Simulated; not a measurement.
## Choice of functional: Sb

```
Sb
1.0
     3.08334    0.00000    0.00000
     0.00000    3.08334    0.00000
     0.00000    0.00000    3.08334
Sb
1
Direct
  0.00000 0.00000 0.00000
```

The conventional cell has a = 3.083 Å, b = 3.083 Å, c = 3.083 Å, α = 90.00°, β = 90.00°, γ = 90.00°. Around Sb (atom 1) lie 6 Sb at 3.08 Å.

The cell is the one relaxed in the Materials Project (mp-133), not relaxed further here; entries there can be hypothetical.

No spin–orbit coupling, which matters for the heavy atoms here.

One fixed cell is solved with several functionals by full-potential LAPW, scalar-relativistically. A positive pressure means that the functional wants a larger cell.

Sampling and basis: a Γ-centred 12×12×12 k mesh, Fermi–Dirac smearing of 0.05 eV, basis error target 0.5 meV/atom, no spin polarisation.

```
setting  P (GPa)  lowest level at Γ above −25 eV, from the valence-band top or, without a gap, the Fermi level (eV)
 PBEsol        ?                                                                                             -12.62
    LDA    -2.35                                                                                             -12.64
 r²SCAN        ?                                                                                             -13.24
    PBE     1.52                                                                                             -12.62
```

(1) Fill in "P (GPa)" for the row "r²SCAN".

(2) Give the missing entry: row "PBEsol", column "P (GPa)".

Answers

(1) 0.20.

(2) -1.21.

Timing: 4 timed runs behind this needed 4.6 to 9.7 s of wall time each, on one thread of Intel Xeon 6975P-C (Granite Rapids), where recorded. Some hosts were shared, and the program was a development build.
